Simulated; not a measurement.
ScAg under pressure: fit and missing row

ScAg, Pm-3m, a = 3.437 Å. The structure is a COD entry; whether it is the stable form wasn't checked. The program: PBE, PAW, 420 eV, Γ-centred 12×12×12 mesh on 2 atoms, Gaussian smearing 0.10 eV; no spin polarisation. Cell and atoms are relaxed at each pressure, and no other structure is tried, so the rows at high pressure may lie past a change of phase.

```
V (Å³/atom) P (GPa)
          ?    90.01
     14.863    50.04
     16.652    24.99
     18.119    11.99
     19.420     4.00
     20.060     1.00
     20.302     0.00
     20.559    -1.00
```

Task: Take V0 = 20.302 Å³/atom, fit the third-order Birch–Murnaghan form to the other rows, and predict the missing volume.

Result: With the Eulerian strain f = ½[(V0/V)^(2/3) − 1] and y = P/[3f(1 + 2f)^(5/2)], the form is the line y = B0 + 1.5 B0 (B0′ − 4) f. Rows (f, y): 0.11554, 85.9; 0.07063, 84.8; 0.03939, 83.9; 0.01503, 82.4; 0.00401, 81.5; -0.00418, 81.4. Means f = 0.04007, y = 83.317; Σ(Δf)² = 0.01052, ΣΔfΔy = 0.4132; the slope is their ratio. y = 81.74 + 39.29 f GPa, so B0 = 81.7 GPa and B0′ = 4 + 2 × (39.29)/(3 × 81.74) = 4.32. P = 90.01 GPa is met at f = 0.16601 (y = 88.26), so V = V0 (1 + 2f)^(−3/2) = 13.206 Å³/atom. The run gave 13.167 Å³/atom, so the fit is 0.039 Å³/atom too high, 0.53 % of the span of the series, against an rms of 0.008 Å³/atom on the fitted rows. The row lies outside the fitted range. A fourth-order term fitted to the same rows gives P = 88.65 GPa at this row's volume (the line 91.23, the run 90.01), no gain.

The mesh isn't the same in all rows (12×12×12, 14×14×14).

Cost: 8 of the runs behind this (inputs of 2 atoms) took 14 to 24 s of wall time each (median 16 s), on one thread of Arm Neoverse V1 (where recorded). Of these: PBE cell relaxation, 18 s. Some hosts were shared, and the program was a development build.
